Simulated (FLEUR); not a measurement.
# IrRu (R-3m) in FLEUR: further runs

One crystal, IrRu, is run at these levels: r2SCAN; tasks: band structure, equation of state.

Everything below comes from runs of FLEUR MaX-R8.1 (later development tree). Logs are shortened: lines on timing, memory, paths and dates and some standing lists are left out, and cuts for length are marked.

## (1) The crystal as given

It takes space group R-3m (No. 166, trigonal). Conventional cell: a = 2.696 Å, b = 2.696 Å, c = 13.277 Å, α = 90.00°, β = 90.00°, γ = 120.00°. Ir (site symmetry -3m) has 6 Ir at 2.70 Å and 6 Ru at 2.71 Å as nearest neighbours. Around Ru (site symmetry -3m) lie 6 Ru at 2.70 Å and 6 Ir at 2.71 Å.

The cell comes from a database or a generator and needn't be the stable form of this composition.

## (2) Band structure, r2SCAN

Contents of inp.xml:

```xml
<?xml version="1.0" encoding="UTF-8" standalone="no"?>
<fleurInput fleurInputVersion="0.39">
   <comment>
      IrRu                                                                                                
   </comment>
   <calculationSetup>
      <cutoffs Kmax="4.15" Gmax="12.9" GmaxXC="12.9" numbands="0"/>
      <scfLoop itmax="80" minDistance="0.0001" maxIterBroyd="30" imix="Anderson" alpha="0.05" precondParam="0.0" spinf="2.0" sdNocoIR="T"/>
      <coreElectrons ctail="F" frcor="F" kcrel="0" coretail_lmax="0"/>
      <xcFunctional name="LibXC" relativisticCorrections="F">
         <LibXCName exchange="mgga_x_r2scan" correlation="mgga_c_r2scan"/>
         <AuxGGA exchange="117" correlation="130"/>
      </xcFunctional>
      <magnetism jspins="1"/>
      <soc l_soc="F" theta="0.0" phi="0.0" spav="F"/>
      <expertModes spex="0" secvar="F"/>
      <geometryOptimization l_f="F" forcealpha="1.0" forcemix="BFGS" epsdisp="0.00001" epsforce="0.00001"/>
      <ldaU l_linMix="F" mixParam="0.05" spinf="1.0"/>
   </calculationSetup>
   <cell>
      <bzIntegration valenceElectrons="47.0" mode="hist" fermiSmearingEnergy="0.00183747">
         <kPointListSelection listName="default-1"/>
         <!-- k-points included here -->
         <xi:include xmlns:xi="http://www.w3.org/2001/XInclude" href="kpts.xml"> </xi:include>
[... 38 lines left out ...]
            <stateOccupation state="(4d5/2)" spinUp="2.100000" spinDown="2.100000"/>
         </electronConfig>
         <energyParameters s="5" p="5" d="4" f="4"/>
         <lo type="SCLO" l="0" n="4" eDeriv="0"/>
         <lo type="SCLO" l="1" n="4" eDeriv="0"/>
         <lo type="SCLO" l="1" n="4" eDeriv="1"/>
         <lo type="SCLO" l="2" n="4" eDeriv="2"/>
         <lo type="SCLO" l="3" n="4" eDeriv="2"/>
      </species>
   </atomSpecies>
   <atomGroups>
      <atomGroup species="Iridium (Ir)">
         <relPos label="                   1">.0000000000 .0000000000 .0000000000</relPos>
         <force calculate="T" relaxXYZ="TTT"/>
      </atomGroup>
      <atomGroup species="Ruthenium (Ru)">
         <relPos label="                   2">1.000/2.000 1.000/2.000 1.000/2.000</relPos>
         <force calculate="T" relaxXYZ="TTT"/>
      </atomGroup>
   </atomGroups>
   <output dos="F" band="F" slice="F">
      <checks vchk="F" cdinf="F"/>
      <bandDOS minEnergy="-.5*Htr" maxEnergy="0.5*Htr" sigma="0.015" storeEVData="T"/>
      <vacuumDOS vacdos="F" integ="F" star="F" nstars="0" locx1="0.0" locy1="0.0" locx2="0.0" locy2="0.0" nstm="0" tworkf="0.0"/>
      <unfoldingBand unfoldBand="F" supercellX="1" supercellY="1" supercellZ="1"/>
      <plotting iplot="0" polar="F">
         <plot TwoD="T" vec1="  1.0  0.0  0.0" vec2="  0.0  1.0  0.0" vec3="  0.0  0.0  1.0" zero="  0.0  0.0  0.0" file="plot"/>
      </plotting>
      <chargeDensitySlicing numkpt="0" minEigenval="0.0" maxEigenval="0.0" nnne="0" pallst="F"/>
      <specialOutput eonly="F"/>
      <moessbauerParams electricFieldGradient="T" isomerShift="T" coreHyperfine="T" valenceHyperfine="T"/>
      <magneticCircularDichroism mcd="F" energyLo="-10.0" energyUp="0.0"/>
   </output>
  <!-- We include the file relax.xml here to enable relaxations (see documentation) -->
  <xi:include xmlns:xi="http://www.w3.org/2001/XInclude" href="relax.xml"> <xi:fallback/> </xi:include>
</fleurInput>
```

Contents of crystal.txt:

```
IrRu
&input cartesian=F /
1.3481429083  0.7783506710  4.4257826307
-1.3481429083  0.7783506710  4.4257826307
0.0000000000  -1.5567013420  4.4257826307
1.8897261246
1.0 1.0 1.0

2
77 0.0000000000  0.0000000000  0.0000000000
44 0.5000000000  0.5000000000  0.5000000000

&kpt div1=11 div2=11 div3=11 gamma=T /
```

Contents of inp.xml (bands):

```
<?xml version="1.0" encoding="UTF-8" standalone="no"?>
<fleurInput fleurInputVersion="0.39">
   <comment>
      IrRu                                                                                                
   </comment>
   <calculationSetup>
      <cutoffs Kmax="4.15" Gmax="12.9" GmaxXC="12.9" numbands="0"/>
      <scfLoop itmax="80" minDistance="0.0001" maxIterBroyd="30" imix="Anderson" alpha="0.05" precondParam="0.0" spinf="2.0" sdNocoIR="T"/>
      <coreElectrons ctail="F" frcor="F" kcrel="0" coretail_lmax="0"/>
      <xcFunctional name="LibXC" relativisticCorrections="F">
         <LibXCName exchange="mgga_x_r2scan" correlation="mgga_c_r2scan"/>
         <AuxGGA exchange="117" correlation="130"/>
      </xcFunctional>
      <magnetism jspins="1"/>
      <soc l_soc="F" theta="0.0" phi="0.0" spav="F"/>
      <expertModes spex="0" secvar="F"/>
      <geometryOptimization l_f="F" forcealpha="1.0" forcemix="BFGS" epsdisp="0.00001" epsforce="0.00001"/>
      <ldaU l_linMix="F" mixParam="0.05" spinf="1.0"/>
   </calculationSetup>
   <cell>
      <bzIntegration valenceElectrons="47.0" mode="hist" fermiSmearingEnergy="0.00183747">
         <kPointListSelection listName="path-1"/>
         <!-- k-points included here -->
         <xi:include xmlns:xi="http://www.w3.org/2001/XInclude" href="kpts.xml"> </xi:include>
      </bzIntegration>
[... 38 lines left out ...]
         </electronConfig>
         <energyParameters s="5" p="5" d="4" f="4"/>
         <lo type="SCLO" l="0" n="4" eDeriv="0"/>
         <lo type="SCLO" l="1" n="4" eDeriv="0"/>
         <lo type="SCLO" l="1" n="4" eDeriv="1"/>
         <lo type="SCLO" l="2" n="4" eDeriv="2"/>
         <lo type="SCLO" l="3" n="4" eDeriv="2"/>
      </species>
   </atomSpecies>
   <atomGroups>
      <atomGroup species="Iridium (Ir)">
         <relPos label="                   1">.0000000000 .0000000000 .0000000000</relPos>
         <force calculate="T" relaxXYZ="TTT"/>
      </atomGroup>
      <atomGroup species="Ruthenium (Ru)">
         <relPos label="                   2">1.000/2.000 1.000/2.000 1.000/2.000</relPos>
         <force calculate="T" relaxXYZ="TTT"/>
      </atomGroup>
   </atomGroups>
   <output dos="F" band="T" slice="F">
      <checks vchk="F" cdinf="F"/>
      <bandDOS minEnergy="-.5*Htr" maxEnergy="0.5*Htr" sigma="0.015" storeEVData="T"/>
      <vacuumDOS vacdos="F" integ="F" star="F" nstars="0" locx1="0.0" locy1="0.0" locx2="0.0" locy2="0.0" nstm="0" tworkf="0.0"/>
      <unfoldingBand unfoldBand="F" supercellX="1" supercellY="1" supercellZ="1"/>
      <plotting iplot="0" polar="F">
         <plot TwoD="T" vec1="  1.0  0.0  0.0" vec2="  0.0  1.0  0.0" vec3="  0.0  0.0  1.0" zero="  0.0  0.0  0.0" file="plot"/>
      </plotting>
      <chargeDensitySlicing numkpt="0" minEigenval="0.0" maxEigenval="0.0" nnne="0" pallst="F"/>
      <specialOutput eonly="F"/>
      <moessbauerParams electricFieldGradient="T" isomerShift="T" coreHyperfine="T" valenceHyperfine="T"/>
      <magneticCircularDichroism mcd="F" energyLo="-10.0" energyUp="0.0"/>
   </output>
  <!-- We include the file relax.xml here to enable relaxations (see documentation) -->
  <xi:include xmlns:xi="http://www.w3.org/2001/XInclude" href="relax.xml"> <xi:fallback/> </xi:include>
</fleurInput>
```

Potentials or basis: all-electron, FLAPW.

Run with:

```bash
inpgen -f crystal.txt -profile fastHighL
# inp.xml edited to the form shown
fleur_MPI
fleur_MPI   # second run, on inp.xml (bands)
```

Log:

```text
Welcome to FLEUR        (www.flapw.de)
      MaX-Release 8.1          (www.max-centre.eu)
 func_ids         498         497         498         497
 MetaGGA potential functional detected - V_tau will be computed
 Auxiliary Potential for radial basis: exchange=         117  correlation=         130
The functional 'Re-regularized SCAN exchange by Furness et al' is an exchange functional, it belongs to the 'MGGA' family and is defined in the reference(s):
[1] J. W. Furness, A. D. Kaplan, J. Ning, J. P. Perdew, and J. Sun.,  J. Phys. Chem. Lett. 11, 8208-8215 (2020)
[2] J. W. Furness, A. D. Kaplan, J. Ning, J. P. Perdew, and J. Sun.,  J. Phys. Chem. Lett. 11, 9248-9248 (2020)
The functional 'Re-regularized SCAN correlation by Furness et al' is a correlation functional, it belongs to the 'MGGA' family and is defined in the reference(s):
[1] J. W. Furness, A. D. Kaplan, J. Ning, J. P. Perdew, and J. Sun.,  J. Phys. Chem. Lett. 11, 8208-8215 (2020)
[2] J. W. Furness, A. D. Kaplan, J. Ning, J. P. Perdew, and J. Sun.,  J. Phys. Chem. Lett. 11, 9248-9248 (2020)
 Using same functional for VXC and EXC

 ========== k-point set info ==========
 Selected k-point list: default-1
 k-point list type: mesh
 11 x 11 x 11
 Number of k points: 146

 ------------Calculation Setup---------------------------
 Number of MPI-tasks      :            1
 Number of PE/node        :            1
 Number of OMP-threads    :            1
 Most efficient MPI parallelization for:
           1           2          73         146
 Additional eigenvalue parallelization possible
 Number of basis functions:          336
 Approximate size of matrices (H+S) per k-point:         0.002 GB
 --------------------------------------------------------
The functional 'Hammer, Hansen, and Norskov' is an exchange functional, it belongs to the 'GGA' family and is defined in the reference(s):
[1] B. Hammer, L. B. Hansen, and J. K. Nørskov.,  Phys. Rev. B 59, 7413 (1999)
The functional 'Perdew, Burke & Ernzerhof' is a correlation functional, it belongs to the 'GGA' family and is defined in the reference(s):
[1] J. P. Perdew, K. Burke, and M. Ernzerhof.,  Phys. Rev. Lett. 77, 3865 (1996)
[2] J. P. Perdew, K. Burke, and M. Ernzerhof.,  Phys. Rev. Lett. 78, 1396 (1997)
 Using same functional for VXC and EXC
 Using auxiliary GGA potential for the first iteration of MetaGGA calculation.
 Reset of history
 Reset of history
 Iteration:     1   Distance:      56.67568796 me/bohr^3
The functional 'Hammer, Hansen, and Norskov' is an exchange functional, it belongs to the 'GGA' family and is defined in the reference(s):
[1] B. Hammer, L. B. Hansen, and J. K. Nørskov.,  Phys. Rev. B 59, 7413 (1999)
The functional 'Perdew, Burke & Ernzerhof' is a correlation functional, it belongs to the 'GGA' family and is defined in the reference(s):
[1] J. P. Perdew, K. Burke, and M. Ernzerhof.,  Phys. Rev. Lett. 77, 3865 (1996)
[2] J. P. Perdew, K. Burke, and M. Ernzerhof.,  Phys. Rev. Lett. 78, 1396 (1997)
 Using same functional for VXC and EXC
 Iteration:     2   Distance:      52.19661564 me/bohr^3
The functional 'Hammer, Hansen, and Norskov' is an exchange functional, it belongs to the 'GGA' family and is defined in the reference(s):
[1] B. Hammer, L. B. Hansen, and J. K. Nørskov.,  Phys. Rev. B 59, 7413 (1999)
The functional 'Perdew, Burke & Ernzerhof' is a correlation functional, it belongs to the 'GGA' family and is defined in the reference(s):
[1] J. P. Perdew, K. Burke, and M. Ernzerhof.,  Phys. Rev. Lett. 77, 3865 (1996)
[2] J. P. Perdew, K. Burke, and M. Ernzerhof.,  Phys. Rev. Lett. 78, 1396 (1997)
 Using same functional for VXC and EXC
 Iteration:     3   Distance:      48.71132075 me/bohr^3
The functional 'Hammer, Hansen, and Norskov' is an exchange functional, it belongs to the 'GGA' family and is defined in the reference(s):
[1] B. Hammer, L. B. Hansen, and J. K. Nørskov.,  Phys. Rev. B 59, 7413 (1999)
The functional 'Perdew, Burke & Ernzerhof' is a correlation functional, it belongs to the 'GGA' family and is defined in the reference(s):
[1] J. P. Perdew, K. Burke, and M. Ernzerhof.,  Phys. Rev. Lett. 77, 3865 (1996)
[2] J. P. Perdew, K. Burke, and M. Ernzerhof.,  Phys. Rev. Lett. 78, 1396 (1997)
 Using same functional for VXC and EXC
 Iteration:     4   Distance:      36.55961188 me/bohr^3
The functional 'Hammer, Hansen, and Norskov' is an exchange functional, it belongs to the 'GGA' family and is defined in the reference(s):
[1] B. Hammer, L. B. Hansen, and J. K. Nørskov.,  Phys. Rev. B 59, 7413 (1999)
The functional 'Perdew, Burke & Ernzerhof' is a correlation functional, it belongs to the 'GGA' family and is defined in the reference(s):
[1] J. P. Perdew, K. Burke, and M. Ernzerhof.,  Phys. Rev. Lett. 77, 3865 (1996)
[2] J. P. Perdew, K. Burke, and M. Ernzerhof.,  Phys. Rev. Lett. 78, 1396 (1997)
 Using same functional for VXC and EXC
 Iteration:     5   Distance:       9.32149749 me/bohr^3
The functional 'Hammer, Hansen, and Norskov' is an exchange functional, it belongs to the 'GGA' family and is defined in the reference(s):
[1] B. Hammer, L. B. Hansen, and J. K. Nørskov.,  Phys. Rev. B 59, 7413 (1999)
The functional 'Perdew, Burke & Ernzerhof' is a correlation functional, it belongs to the 'GGA' family and is defined in the reference(s):
[1] J. P. Perdew, K. Burke, and M. Ernzerhof.,  Phys. Rev. Lett. 77, 3865 (1996)
[2] J. P. Perdew, K. Burke, and M. Ernzerhof.,  Phys. Rev. Lett. 78, 1396 (1997)
 Using same functional for VXC and EXC
 Iteration:     6   Distance:       7.19484273 me/bohr^3
The functional 'Hammer, Hansen, and Norskov' is an exchange functional, it belongs to the 'GGA' family and is defined in the reference(s):
[1] B. Hammer, L. B. Hansen, and J. K. Nørskov.,  Phys. Rev. B 59, 7413 (1999)
The functional 'Perdew, Burke & Ernzerhof' is a correlation functional, it belongs to the 'GGA' family and is defined in the reference(s):
[1] J. P. Perdew, K. Burke, and M. Ernzerhof.,  Phys. Rev. Lett. 77, 3865 (1996)
[2] J. P. Perdew, K. Burke, and M. Ernzerhof.,  Phys. Rev. Lett. 78, 1396 (1997)
 Using same functional for VXC and EXC
[... 47 lines left out ...]
[2] J. P. Perdew, K. Burke, and M. Ernzerhof.,  Phys. Rev. Lett. 78, 1396 (1997)
 Using same functional for VXC and EXC
 Iteration:    14   Distance:       0.00381906 me/bohr^3
The functional 'Hammer, Hansen, and Norskov' is an exchange functional, it belongs to the 'GGA' family and is defined in the reference(s):
[1] B. Hammer, L. B. Hansen, and J. K. Nørskov.,  Phys. Rev. B 59, 7413 (1999)
The functional 'Perdew, Burke & Ernzerhof' is a correlation functional, it belongs to the 'GGA' family and is defined in the reference(s):
[1] J. P. Perdew, K. Burke, and M. Ernzerhof.,  Phys. Rev. Lett. 77, 3865 (1996)
[2] J. P. Perdew, K. Burke, and M. Ernzerhof.,  Phys. Rev. Lett. 78, 1396 (1997)
 Using same functional for VXC and EXC
 Iteration:    15   Distance:       0.00209666 me/bohr^3
The functional 'Hammer, Hansen, and Norskov' is an exchange functional, it belongs to the 'GGA' family and is defined in the reference(s):
[1] B. Hammer, L. B. Hansen, and J. K. Nørskov.,  Phys. Rev. B 59, 7413 (1999)
The functional 'Perdew, Burke & Ernzerhof' is a correlation functional, it belongs to the 'GGA' family and is defined in the reference(s):
[1] J. P. Perdew, K. Burke, and M. Ernzerhof.,  Phys. Rev. Lett. 77, 3865 (1996)
[2] J. P. Perdew, K. Burke, and M. Ernzerhof.,  Phys. Rev. Lett. 78, 1396 (1997)
 Using same functional for VXC and EXC
 Iteration:    16   Distance:       0.00041264 me/bohr^3
The functional 'Hammer, Hansen, and Norskov' is an exchange functional, it belongs to the 'GGA' family and is defined in the reference(s):
[1] B. Hammer, L. B. Hansen, and J. K. Nørskov.,  Phys. Rev. B 59, 7413 (1999)
The functional 'Perdew, Burke & Ernzerhof' is a correlation functional, it belongs to the 'GGA' family and is defined in the reference(s):
[1] J. P. Perdew, K. Burke, and M. Ernzerhof.,  Phys. Rev. Lett. 77, 3865 (1996)
[2] J. P. Perdew, K. Burke, and M. Ernzerhof.,  Phys. Rev. Lett. 78, 1396 (1997)
 Using same functional for VXC and EXC
 Iteration:    17   Distance:       0.00034447 me/bohr^3
The functional 'Hammer, Hansen, and Norskov' is an exchange functional, it belongs to the 'GGA' family and is defined in the reference(s):
[1] B. Hammer, L. B. Hansen, and J. K. Nørskov.,  Phys. Rev. B 59, 7413 (1999)
The functional 'Perdew, Burke & Ernzerhof' is a correlation functional, it belongs to the 'GGA' family and is defined in the reference(s):
[1] J. P. Perdew, K. Burke, and M. Ernzerhof.,  Phys. Rev. Lett. 77, 3865 (1996)
[2] J. P. Perdew, K. Burke, and M. Ernzerhof.,  Phys. Rev. Lett. 78, 1396 (1997)
 Using same functional for VXC and EXC
 Iteration:    18   Distance:       0.00007858 me/bohr^3

 ********************************************************************
 Run finished successfully
 Stop message:
   all done
 ********************************************************************
```

Run time: 3.3 min. Hardware: 1 thread of Arm Neoverse V2, shared host; peak memory 0.09 GiB.

Results:

| Quantity | Value |
| --- | --- |
| Free energy | -609223.5686 eV |
| Band gap along the path | none (metal or under the smearing width) |
| Valence electrons inside the program's atomic spheres | Ir 28.99; Ru 14.27 (radii Ir 2.36, Ru 2.36 bohr) |

Levels at the corners of the path, in eV from the Fermi level:
| point | band 20 | band 21 | band 22 | band 23 | band 24 | band 25 | band 26 | band 27 | band 28 | band 29 |
| --- | --- | --- | --- | --- | --- | --- | --- | --- | --- | --- |
| Γ | -3.30 | -3.01 | -3.01 | -0.68 | -0.68 | 0.12 | 1.37 | 1.37 | 9.11 | 14.47 |
| L | -3.27 | -2.65 | -1.81 | -1.06 | 1.33 | 1.76 | 4.50 | 4.97 | 9.55 | 10.46 |
| B1 | -3.75 | -2.70 | -1.29 | -1.19 | 0.95 | 1.11 | 6.67 | 7.61 | 8.10 | 9.60 |
| B | -3.75 | -2.70 | -1.29 | -1.19 | 0.95 | 1.11 | 6.67 | 7.61 | 8.10 | 9.60 |
| Z | -3.48 | -3.39 | -2.34 | -2.34 | -0.82 | -0.82 | -0.18 | -0.18 | 14.82 | 15.12 |
| Γ | -3.30 | -3.01 | -3.01 | -0.68 | -0.68 | 0.12 | 1.37 | 1.37 | 9.11 | 14.47 |
| X | -3.90 | -2.73 | -1.46 | -0.92 | 0.69 | 1.11 | 6.49 | 7.38 | 8.76 | 10.33 |
| Q | -3.90 | -2.73 | -1.46 | -0.92 | 0.69 | 1.11 | 6.49 | 7.38 | 8.76 | 10.33 |
| F | -3.43 | 0.11 | 1.18 | 1.35 | 1.45 | 1.97 | 2.00 | 2.82 | 8.64 | 12.98 |
| P1 | -3.19 | -1.19 | 0.48 | 0.94 | 1.23 | 1.79 | 2.78 | 3.32 | 8.65 | 12.91 |
| Z | -3.48 | -3.39 | -2.34 | -2.34 | -0.82 | -0.82 | -0.18 | -0.18 | 14.82 | 15.12 |
| L | -3.27 | -2.65 | -1.81 | -1.06 | 1.33 | 1.76 | 4.50 | 4.97 | 9.55 | 10.46 |
| P | -3.19 | -1.19 | 0.48 | 0.94 | 1.23 | 1.79 | 2.78 | 3.32 | 8.65 | 12.91 |

Core levels (eV from the Fermi level):
```csv
atom,levels
1 Ir,"1s1/2 -76019.4, 2s1/2 -13284.1, 2p1/2 -12722.3, 2p3/2 -11094.5, 3s1/2 -3102.9, 3p1/2 -2851.8, 3p3/2 -2495.3, 4s1/2 -657.8, 3d3/2 -2077.2, 3d5/2 -2000.2, 4p1/2 -551.9, 4p3/2 -467.6, 4d3/2 -294.4, 4d5/2 -278.7"
2 Ru,"1s1/2 -21924.5, 2s1/2 -3149.1, 2p1/2 -2909.0, 2p3/2 -2778.1, 3s1/2 -552.0, 3p1/2 -459.0, 3p3/2 -436.8, 3d3/2 -272.3, 3d5/2 -268.0"
```

Caveat: the meta-GGA is that of a development version, with a GGA for the radial functions and cores and without core tails; spin-orbit coupling is left out, which moves the levels of the heavy elements.

## (3) Equation of state, r2SCAN, 13.10 Å³/atom (volume scaled by 0.94)

Changes to inp.xml since step 2:

```diff
@@ -6,3 +6,3 @@
    <calculationSetup>
-      <cutoffs Kmax="4.15" Gmax="12.9" GmaxXC="12.9" numbands="0"/>
+      <cutoffs Kmax="4.28" Gmax="13.3" GmaxXC="13.3" numbands="0"/>
       <scfLoop itmax="80" minDistance="0.0001" maxIterBroyd="30" imix="Anderson" alpha="0.05" precondParam="0.0" spinf="2.0" sdNocoIR="T"/>
@@ -27,3 +27,3 @@
       <xi:include xmlns:xi="http://www.w3.org/2001/XInclude" href="sym.xml"> </xi:include>
-      <bulkLattice scale="1.0">
+      <bulkLattice scale="0.9795861087">
          <bravaisMatrix>
@@ -37,3 +37,3 @@
       <species name="Iridium (Ir)" element="Ir" atomicNumber="77">
-         <mtSphere radius="2.36" gridPoints="781" logIncrement="0.017"/>
+         <mtSphere radius="2.29" gridPoints="781" logIncrement="0.017"/>
          <atomicCutoffs lmax="9" lnonsphr="9"/>
@@ -55,3 +55,3 @@
       <species name="Ruthenium (Ru)" element="Ru" atomicNumber="44">
-         <mtSphere radius="2.36" gridPoints="781" logIncrement="0.016"/>
+         <mtSphere radius="2.29" gridPoints="781" logIncrement="0.016"/>
          <atomicCutoffs lmax="9" lnonsphr="9"/>
```

Potentials or basis: all-electron, FLAPW.

Run with:

```bash
inpgen -f crystal.txt -profile fastHighL
# inp.xml edited to the form shown
fleur_MPI
```

Wall time 3.6 min (1 thread of Arm Neoverse V2, shared host); peak memory 0.1 GiB.

Results (log left out):

- Free energy: -609223.4617 eV
- Band gap on the k mesh: none (metal or under the smearing width)
- Valence electrons inside the program's atomic spheres: Ir 28.79; Ru 14.12 (radii Ir 2.29, Ru 2.29 bohr)

Caveat: the meta-GGA is that of a development version, with a GGA for the radial functions and cores and without core tails.

## (4) Equation of state, r2SCAN, 13.38 Å³/atom (volume scaled by 0.96)

Changes to inp.xml since step 3:

```diff
@@ -27,3 +27,3 @@
       <xi:include xmlns:xi="http://www.w3.org/2001/XInclude" href="sym.xml"> </xi:include>
-      <bulkLattice scale="0.9795861087">
+      <bulkLattice scale="0.9864848297">
          <bravaisMatrix>
```

Run with:

```bash
inpgen -f crystal.txt -profile fastHighL
# inp.xml edited to the form shown
fleur_MPI
```

It took 3.5 min on 1 thread of Arm Neoverse V2, shared host; peak memory 0.1 GiB.

The run converged. Its results:

```yaml
Free_energy: -609223.5268 eV
Band_gap_on_the_k_mesh: none (metal or under the smearing width)
Valence_electrons_inside_the_program's_atomic_spheres: Ir 28.75; Ru 14.08 (radii Ir 2.29, Ru 2.29 bohr)
```

Caveat: the meta-GGA is that of a development version, with a GGA for the radial functions and cores and without core tails.

(Continued in part 2 of 2.)
